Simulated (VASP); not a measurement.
# Find the fault: Si, projections on local functions

Si, Fd-3m (no. 227), 2 atoms in the cell. LDA, projections on local functions; PAW potentials Si (LDA set).

VASP stops with «LPRJ_READER: ERROR: site index of function: 1 out of range: 99».

The input:

INCAR.step1:
```
SYSTEM = Si
ALGO = Normal
EDIFF = 1E-6
ENCUT = 500
GGA = CA
ISMEAR = 0
KPAR = 2
LASPH = .True.
LCHARG = .False.
LREAL = .False.
LWAVE = .True.
NBANDS = 15
NELM = 120
PREC = Accurate
SIGMA = 0.02
```

INCAR.step2:
```
SYSTEM = Si
ALGO = None
EDIFF = 1E-6
ENCUT = 500
GGA = CA
ISMEAR = 0
ISTART = 1
LASPH = .True.
LCHARG = .False.
LOCPROJ = 99 : s : Hy
LREAL = .False.
LWAVE = .False.
NBANDS = 15
NELM = 1
PREC = Accurate
SIGMA = 0.02
```

KPOINTS:
```
Automatic mesh
0
Gamma
  6 6 6
  0 0 0
```

POSCAR:
```
Si
1.0
    0.0000000000      2.7218511865      2.7218511865
    2.7218511865      0.0000000000      2.7218511865
    2.7218511865      2.7218511865      0.0000000000
Si
2
Direct
    0.5000000000      0.5000000000      0.5000000000
    0.7500000000      0.7500000000      0.7500000000
```

Commands (each step's output is kept before the next begins):
```
cat potpaw_LDA.64/Si/POTCAR > POTCAR
cp INCAR.step1 INCAR
mpirun -np 2 vasp_std > vasp.out
cp INCAR.step2 INCAR
mpirun -np 1 vasp_std > vasp.out
```

## Answer

Cause: site index beyond the cell.

Changes that mend it:
```
(step 2)
- LOCPROJ = 99 : s : Hy
+ LOCPROJ = "1 2 : s : Pr
1 2 : p : Pr"
```
